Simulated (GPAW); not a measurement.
# Ir (P6_3/mmc) in GPAW: further runs

Aim: see how the results for Ir move with the level of theory and the settings. Levels: PBEsol+D3(BJ), PBEsol+D3(BJ)+ATM, PBEsol+D4. Tasks: relaxation of cell and atoms.

Program: GPAW 26.7.0. These are calculated values, not measurements. Logs are shortened: lines on timing, memory, paths and dates and some standing lists are left out, and cuts for length are marked. The log counts tension as positive stress, the text compression.

## (1) The crystal as given

The structure is hexagonal, space group P6_3/mmc (No. 194). The conventional cell has a = 2.751 Å, b = 2.751 Å, c = 4.462 Å, α = 90.00°, β = 90.00°, γ = 120.00°. Ir (site symmetry -6m2) has 12 Ir at 2.74 to 2.75 Å as nearest neighbours.

This isn't the form of Ir at room conditions, which is fcc.

## (2) Relaxation of cell and atoms, PBEsol+D3(BJ)

File run.py:

```python
from ase.calculators.mixing import SumCalculator
from ase.filters import FrechetCellFilter
from ase.io import read, write
from ase.optimize import BFGS
from dftd3.ase import DFTD3
from gpaw import GPAW, PW, setup_paths

setup_paths.insert(0, '.')

atoms = read('POSCAR')

calc = GPAW(mode=PW(600),
            xc='PBEsol',
            kpts={'size': (8, 8, 5), 'gamma': True},
            occupations={'name': 'fermi-dirac', 'width': 0.05},
            nbands=28,
            convergence={'density': 1e-05, 'forces': 0.0001},
            maxiter=150,
            txt='gpaw.txt')
atoms.calc = SumCalculator([calc, DFTD3(method='pbesol', damping='d3bj')])
opt = BFGS(FrechetCellFilter(atoms), trajectory='relax.traj', logfile='-')
done = opt.run(fmax=0.02, steps=60)
calc.write('gs.gpw')
write('result.traj', atoms)
print('Converged:', done)
print('Cell:', atoms.cell.cellpar().round(4))
print('Volume:', round(atoms.get_volume(), 4))
print(atoms.get_scaled_positions().round(5))
```

File POSCAR:

```
Ir
1.0
    2.7513778946      0.0000000000      0.0000000000
   -1.3756889473      2.3827631521      0.0000000000
    0.0000000000      0.0000000000      4.4622900000
Ir
2
Direct
    0.3333333333      0.6666666667      0.2500000000
    0.6666666667      0.3333333333      0.7500000000
```

Potentials or basis: PAW data sets generated in the run's folder for this functional, pw.

Run with:

```console
> gpaw-setup -f PBEsol Ir
> OMP_NUM_THREADS=1 python run.py
```

gpaw.txt:

```text
__  _  _
 | _ |_)|_||  |
 |__||  | ||/\| - 26.7.0

Input parameters:
  mode=PW(ecut=600.0),
  convergence={'density': 1e-05, 'forces': 0.0001},
  kpts=MonkhorstPack(size=(8, 8, 5), gamma=True),
  maxiter=150,
  nbands=28,
  occupations=Occupations(name='fermi-dirac', width=0.05),
  xc=XC(name='PBEsol')

Diagonalizing LCAO Hamiltonian
Converting LCAO to pw mode

          Ir

        Ir

Atoms  # Å, Bohr magnetons
|   | symbol |         x |        y |        z |    initial magnetic moments |
|---|--------|-----------|----------|----------|-----------------------------|
| 0 |     Ir | -0.000000 | 1.588509 | 1.115573 | ( 0.0000,  0.0000,  0.0000) |
| 1 |     Ir |  1.375689 | 0.794254 | 3.346718 | ( 0.0000,  0.0000,  0.0000) |

Unit cell  # Å
| periodic |         x |        y |        z |  lengths |     angles |
|----------|-----------|----------|----------|----------|------------|
|      yes |  2.751378 | 0.000000 | 0.000000 | 2.751378 |  90.000000 |
|      yes | -1.375689 | 2.382763 | 0.000000 | 2.751378 |  90.000000 |
|      yes |  0.000000 | 0.000000 | 4.462290 | 4.462290 | 120.000000 |

Number of symmetries: 12
Symmetry operations  # r_c * U_cc + t_c -> r_c
|    | kind |            matrix            |
|----|------|------------------------------|
|  0 |  σ   |  1, 1, 0,  0,-1, 0,  0, 0, 1 |
|  1 |  S6  |  1, 1, 0, -1, 0, 0,  0, 0,-1 |
|  2 |  E   |  1, 0, 0,  0, 1, 0,  0, 0, 1 |
|  3 |  C2  |  1, 0, 0, -1,-1, 0,  0, 0,-1 |
|  4 |  C2  |  0, 1, 0,  1, 0, 0,  0, 0,-1 |
|  5 |  C3  |  0, 1, 0, -1,-1, 0,  0, 0, 1 |
|  6 |  S6  |  0,-1, 0,  1, 1, 0,  0, 0,-1 |
|  7 |  σ   |  0,-1, 0, -1, 0, 0,  0, 0, 1 |
|  8 |  σ   | -1, 0, 0,  1, 1, 0,  0, 0, 1 |
|  9 |  i   | -1, 0, 0,  0,-1, 0,  0, 0,-1 |
| 10 |  C3  | -1,-1, 0,  1, 0, 0,  0, 0, 1 |
| 11 |  C2  | -1,-1, 0,  0, 1, 0,  0, 0,-1 |

BZ-sampling:
  Number of BZ points: 320
  Number of IBZ points: 40

  Monkhorst-Pack size: [8, 8, 5]
  Monkhorst-Pack shift: [0.0625, 0.0625, 0.0]

K-points  # in reciprocal-cell coordinates
|     |                                coordinates |     weight |
|-----|--------------------------------------------|------------|
|   0 | (  0.00000000,   0.00000000,   0.00000000) | 0.00312500 |
|   1 | (  0.00000000,   0.00000000,   0.20000000) | 0.00625000 |
|   2 | (  0.00000000,   0.00000000,   0.40000000) | 0.00625000 |
|   3 | (  0.12500000,   0.00000000,  -0.40000000) | 0.01875000 |
|   4 | (  0.12500000,   0.00000000,  -0.20000000) | 0.01875000 |
|   5 | (  0.12500000,   0.00000000,   0.00000000) | 0.01875000 |
|   6 | (  0.12500000,   0.00000000,   0.20000000) | 0.01875000 |
|   7 | (  0.12500000,   0.00000000,   0.40000000) | 0.01875000 |
|   8 | (  0.25000000,  -0.12500000,   0.00000000) | 0.01875000 |
|   9 | (  0.25000000,  -0.12500000,   0.20000000) | 0.03750000 |
| ... |                                            |            |
|  39 | (  0.50000000,   0.50000000,   0.40000000) | 0.01875000 |

Plane wave coefficients: 1002
Cutoff: 600.0 eV
[... 116 lines left out ...]
Fermi level: 14.157
Eigenvalues  # (at kpt = [0.000, 0.000, 0.000])
| band index |      eig [eV] | occ [0-2] |
|------------|---------------|-----------|
|          0 |       -35.992 |     2.000 |
|        ... |               |           |
|          8 |        10.411 |     2.000 |
|          9 |        10.513 |     2.000 |
|         10 |        10.513 |     2.000 |
|         11 |        11.139 |     2.000 |
|         12 |        11.139 |     2.000 |
|         13 |        11.916 |     2.000 |
[... 8 lines left out ...]
|         22 |        35.204 |     0.000 |
|         23 |        35.204 |     0.000 |
|        ... |               |           |
|         27 |        39.245 |     0.000 |

No gap
No difference between direct/indirect transitions

Stress tensor  # eV/Ang^3
|        x |         y |         z |
|----------|-----------|-----------|
| 0.075492 |  0.000000 |  0.000000 |
| 0.000000 |  0.075492 | -0.000000 |
| 0.000000 | -0.000000 |  0.085064 |

Forces  # eV/Ang
|        x |        y |        z |
|----------|----------|----------|
| -0.00000 | -0.00000 |  0.00001 |  # Ir   0
|  0.00000 |  0.00000 | -0.00001 |  # Ir   1

Interpolating wave functions to new cell

          Ir

        Ir

Atoms  # Å, Bohr magnetons
|   | symbol |         x |        y |        z |    initial magnetic moments |
|---|--------|-----------|----------|----------|-----------------------------|
| 0 |     Ir | -0.000000 | 1.568218 | 1.100228 | ( 0.0000,  0.0000,  0.0000) |
| 1 |     Ir |  1.358117 | 0.784109 | 3.300682 | ( 0.0000,  0.0000,  0.0000) |

Unit cell  # Å
| periodic |         x |        y |         z |  lengths |     angles |
|----------|-----------|----------|-----------|----------|------------|
|      yes |  2.716233 | 0.000000 | -0.000000 | 2.716233 |  90.000000 |
|      yes | -1.358117 | 2.352327 |  0.000000 | 2.716233 |  90.000000 |
|      yes | -0.000000 | 0.000000 |  4.400910 | 4.400910 | 120.000000 |

Number of symmetries: 12
Symmetry operations  # r_c * U_cc + t_c -> r_c
|    | kind |            matrix            |
|----|------|------------------------------|
|  0 |  σ   |  1, 1, 0,  0,-1, 0,  0, 0, 1 |
|  1 |  S6  |  1, 1, 0, -1, 0, 0,  0, 0,-1 |
|  2 |  E   |  1, 0, 0,  0, 1, 0,  0, 0, 1 |
|  3 |  C2  |  1, 0, 0, -1,-1, 0,  0, 0,-1 |
|  4 |  C2  |  0, 1, 0,  1, 0, 0,  0, 0,-1 |
|  5 |  C3  |  0, 1, 0, -1,-1, 0,  0, 0, 1 |
|  6 |  S6  |  0,-1, 0,  1, 1, 0,  0, 0,-1 |
|  7 |  σ   |  0,-1, 0, -1, 0, 0,  0, 0, 1 |
|  8 |  σ   | -1, 0, 0,  1, 1, 0,  0, 0, 1 |
|  9 |  i   | -1, 0, 0,  0,-1, 0,  0, 0,-1 |
| 10 |  C3  | -1,-1, 0,  1, 0, 0,  0, 0, 1 |
| 11 |  C2  | -1,-1, 0,  0, 1, 0,  0, 0,-1 |
[... 92 lines left out ...]
occupation numbers:
  Fermi-Dirac:
    width: 0.0500  # eV

poisson solver:
  ecut: 4800.0  # eV

xc functional:
  name: PBEsol with 2 nearest neighbor stencil

convergence criteria:
- Maximum integral of absolute [dens]ity change: 1e-05 electrons / valence electron
- Maximum change in the atomic [forces] across last 2 cycles: 0.0001 eV/Ang OR
Maximum error relative to the maximum force is below inf
- Maximum [total energy] change in last 3 cyles: 0.0005 eV / valence electron
- Maximum integral of absolute [eigenst]ate change: 4e-08 eV^2 / valence electron
maximum number of iterations: 150

SCF iterations
|iter     | |      energy | eigst |  dens |force |
|---------|-|-------------|-------|-------|------|
|iter:   1| |  -20.571617 | -1.12 |       |      |
|iter:   2| |  -20.544848 | -3.82 | -1.59 |      |
|iter:   3| |  -20.443015 | -2.70 | -1.64 |      |
|iter:   4| |  -20.446615 | -4.01 | -2.54 |      |
|iter:   5| |  -20.448748c| -3.82 | -2.82 |      |
|iter:   6| |  -20.448751c| -6.51 | -4.31 |      |
|iter:   7| |  -20.448749c| -7.44c| -4.24 |      |
|iter:   8| |  -20.448749c| -8.04c| -5.46c|      |
|iter:   9| |  -20.448749c| -8.95c| -5.86c|-3.48 |
|iter:  10| |  -20.448749c| -9.56c| -6.22c|-3.83 |
|iter:  11| |  -20.448749c|-10.22c| -7.21c|-6.03c|

Converged in 11 steps
Energy contributions relative to reference atoms: (reference = -968695.763642)

Energy contributions:
  Kinetic:           9.077945
  Coulomb:          -7.857768
  Zero:             -0.497679
  External:          0.000000
  Xc:              -21.159267
  Entropy:          -0.023958
  Spinorbit:         0.000000
  ----------------------------
  Free energy:     -20.460728
  Extrapolated:    -20.448749

dipole moment: (0.000001, 0.000001, 0.000002)  # |e|*Ang

Fermi level: 15.004
Eigenvalues  # (at kpt = [0.000, 0.000, 0.000])
| band index |      eig [eV] | occ [0-2] |
|------------|---------------|-----------|
|          0 |       -35.334 |     2.000 |
|        ... |               |           |
|          8 |        11.035 |     2.000 |
|          9 |        11.128 |     2.000 |
|         10 |        11.128 |     2.000 |
|         11 |        11.799 |     2.000 |
|         12 |        11.799 |     2.000 |
|         13 |        12.615 |     2.000 |
[... 8 lines left out ...]
|         22 |        36.562 |     0.000 |
|         23 |        36.562 |     0.000 |
|        ... |               |           |
|         27 |        40.717 |     0.000 |

No gap
No difference between direct/indirect transitions
[... 141 lines left out ...]
occupation numbers:
  Fermi-Dirac:
    width: 0.0500  # eV

poisson solver:
  ecut: 4800.0  # eV

xc functional:
  name: PBEsol with 2 nearest neighbor stencil

convergence criteria:
- Maximum integral of absolute [dens]ity change: 1e-05 electrons / valence electron
- Maximum change in the atomic [forces] across last 2 cycles: 0.0001 eV/Ang OR
Maximum error relative to the maximum force is below inf
- Maximum [total energy] change in last 3 cyles: 0.0005 eV / valence electron
- Maximum integral of absolute [eigenst]ate change: 4e-08 eV^2 / valence electron
maximum number of iterations: 150

SCF iterations
|iter     | |      energy | eigst |  dens |force |
|---------|-|-------------|-------|-------|------|
|iter:   1| |  -20.461265 | -1.67 |       |      |
|iter:   2| |  -20.454602 | -4.40 | -1.89 |      |
|iter:   3| |  -20.429243 | -3.33 | -1.94 |      |
|iter:   4| |  -20.430154 | -4.62 | -2.84 |      |
|iter:   5| |  -20.430696c| -4.40 | -3.11 |      |
|iter:   6| |  -20.430697c| -7.12 | -4.46 |      |
|iter:   7| |  -20.430696c| -8.03c| -4.54 |      |
|iter:   8| |  -20.430696c| -9.08c| -5.85c|      |
|iter:   9| |  -20.430696c| -9.84c| -6.21c|-3.65 |
|iter:  10| |  -20.430696c|-10.36c| -6.50c|-4.22c|

Converged in 10 steps
Energy contributions relative to reference atoms: (reference = -968695.763642)

Energy contributions:
  Kinetic:          15.582616
  Coulomb:         -13.411286
  Zero:             -0.515854
  External:          0.000000
  Xc:              -22.074568
  Entropy:          -0.023209
  Spinorbit:         0.000000
  ----------------------------
  Free energy:     -20.442301
  Extrapolated:    -20.430696

dipole moment: (0.000001, 0.000001, 0.000002)  # |e|*Ang

Fermi level: 15.446
Eigenvalues  # (at kpt = [0.000, 0.000, 0.000])
| band index |      eig [eV] | occ [0-2] |
|------------|---------------|-----------|
|          0 |       -34.995 |     2.000 |
|        ... |               |           |
|          8 |        11.366 |     2.000 |
|          9 |        11.446 |     2.000 |
|         10 |        11.446 |     2.000 |
|         11 |        12.143 |     2.000 |
|         12 |        12.143 |     2.000 |
|         13 |        12.972 |     2.000 |
[... 8 lines left out ...]
|         22 |        37.261 |     0.000 |
|         23 |        37.261 |     0.000 |
|        ... |               |           |
|         27 |        41.475 |     0.000 |

No gap
No difference between direct/indirect transitions
[... 615 lines left out ...]
Fermi level: 15.407
Eigenvalues  # (at kpt = [0.000, 0.000, 0.000])
| band index |      eig [eV] | occ [0-2] |
|------------|---------------|-----------|
|          0 |       -35.031 |     2.000 |
|        ... |               |           |
|          8 |        11.353 |     2.000 |
|          9 |        11.415 |     2.000 |
|         10 |        11.416 |     2.000 |
|         11 |        12.115 |     2.000 |
|         12 |        12.115 |     2.000 |
|         13 |        12.923 |     2.000 |
[... 8 lines left out ...]
|         22 |        37.175 |     0.000 |
|         23 |        37.175 |     0.000 |
|        ... |               |           |
|         27 |        41.388 |     0.000 |

No gap
No difference between direct/indirect transitions

Stress tensor  # eV/Ang^3
|         x |         y |         z |
|-----------|-----------|-----------|
| -0.053192 |  0.000000 |  0.000000 |
|  0.000000 | -0.053192 |  0.000000 |
|  0.000000 |  0.000000 | -0.053035 |

Forces  # eV/Ang
|        x |        y |        z |
|----------|----------|----------|
| -0.00000 |  0.00000 |  0.00001 |  # Ir   0
| -0.00000 | -0.00000 | -0.00001 |  # Ir   1

# Writing to gs.gpw (mode='')
```

It took 70 s on 1 thread of Arm Neoverse V2, shared host; peak memory 0.24 GiB.

What came out:

- Free energy: -21.9089 eV
- Relaxed volume: 13.81 Å³/atom
- Relaxed cell: a = 2.702 Å, b = 2.702 Å, c = 4.366 Å, α = 90.00°, β = 90.00°, γ = 120.00°
- Space group after relaxing (to 0.05 Å): P6_3/mmc (No. 194)
- Energy gained by relaxing: 54.9 meV/atom
- Ionic steps: 6
- Pressure after relaxing: 0.0 GPa
- Band gap on the k mesh: none (metal or under the smearing width)
- Dispersion energy per atom: -0.732 eV

Step by step:
| step | energy change (eV) | largest force (eV/Å) | pressure (GPa) | volume (Å³) |
| --- | --- | --- | --- | --- |
| 1 | 0.0000 | 0.0000 | -20.22 | 29.25 |
| 2 | -0.0982 | 0.0000 | -7.07 | 28.12 |
| 3 | -0.1095 | 0.0000 | 0.72 | 27.56 |
| 4 | -0.1097 | 0.0000 | 0.00 | 27.61 |
| 5 | -0.1098 | 0.0000 | -0.05 | 27.61 |
| 6 | -0.1098 | 0.0000 | -0.03 | 27.61 |

Final structure:
```
Ir
1.0
     2.70233    0.00000    0.00000
    -1.35116    2.34029    0.00000
     0.00000    0.00000    4.36609
Ir
2
Direct
  0.33333 0.66667 0.25000
  0.66667 0.33333 0.75000
```

Caveat: the real-space grid changes only in steps as the cell moves; pairwise dispersion overbinds metals, which lowers pressure and volume. The run has no spin-orbit coupling, so splittings on Ir are missing.

## (3) Relaxation of cell and atoms, PBEsol+D3(BJ)+ATM

run.py, as its differences from that of step 2:

```diff
@@ -19,3 +19,3 @@
             txt='gpaw.txt')
-atoms.calc = SumCalculator([calc, DFTD3(method='pbesol', damping='d3bj')])
+atoms.calc = SumCalculator([calc, DFTD3(damping='d3bj', params_tweaks=dict(method='pbesol', atm=True))])
 opt = BFGS(FrechetCellFilter(atoms), trajectory='relax.traj', logfile='-')
```

POSCAR is that of step 2.

Potentials or basis: PAW data sets generated in the run's folder for this functional, pw.

Run with:

```console
> gpaw-setup -f PBEsol Ir
> OMP_NUM_THREADS=1 python run.py
```

Run time: 72 s. Hardware: 1 thread of Arm Neoverse V2, shared host; peak memory 0.25 GiB.

The run converged. Its results:

```
Free energy                            : -21.7017 eV
Relaxed volume                         : 13.89 Å³/atom
Relaxed cell                           : a = 2.708 Å, b = 2.708 Å, c = 4.375 Å, α = 90.00°, β = 90.00°, γ = 120.00°
Space group after relaxing (to 0.05 Å) : P6_3/mmc (No. 194)
Energy gained by relaxing              : 44.1 meV/atom
Ionic steps                            : 6
Pressure after relaxing                : -0.1 GPa
Band gap on the k mesh                 : none (metal or under the smearing width)
Dispersion energy per atom             : -0.624 eV
```

Step by step:
```csv
step,energy change (eV),largest force (eV/Å),pressure (GPa),volume (Å³)
1,0.0000,0.0000,-18.18,29.25
2,-0.0790,0.0000,-6.27,28.23
3,-0.0880,0.0000,0.57,27.73
4,-0.0881,0.0000,0.01,27.77
5,-0.0882,0.0000,-0.07,27.78
6,-0.0882,0.0000,-0.05,27.78
```

Final structure:
```cif
data_structure
_symmetry_space_group_name_H-M 'P 1'
_symmetry_Int_Tables_number 1
_cell_length_a 2.7078
_cell_length_b 2.7078
_cell_length_c 4.3745
_cell_angle_alpha 90.000
_cell_angle_beta 90.000
_cell_angle_gamma 120.000
_cell_volume 27.78
loop_
_atom_site_label
_atom_site_type_symbol
_atom_site_fract_x
_atom_site_fract_y
_atom_site_fract_z
_atom_site_occupancy
Ir1 Ir 0.33333 0.66667 0.25000 1
Ir2 Ir 0.66667 0.33333 0.75000 1
```

Levels at points of the mesh, in eV from the Fermi level:
```
           k point  band 11  band 12  band 13  band 14  band 15  band 16  band 17  band 18  band 19  band 20
(0.00, 0.00, 0.00)    -3.95    -3.26    -3.26    -2.46    -2.46    -0.86     0.31     0.31     7.35    13.85
(0.50, 0.50, 0.00)    -3.64    -3.57    -3.04     0.75     1.08     1.20     3.05     4.53     8.33    10.48
```

Caveat: the real-space grid changes only in steps as the cell moves; pairwise dispersion overbinds metals, which lowers pressure and volume. The run has no spin-orbit coupling, so splittings on Ir are missing.

[end of part 1 of 2]
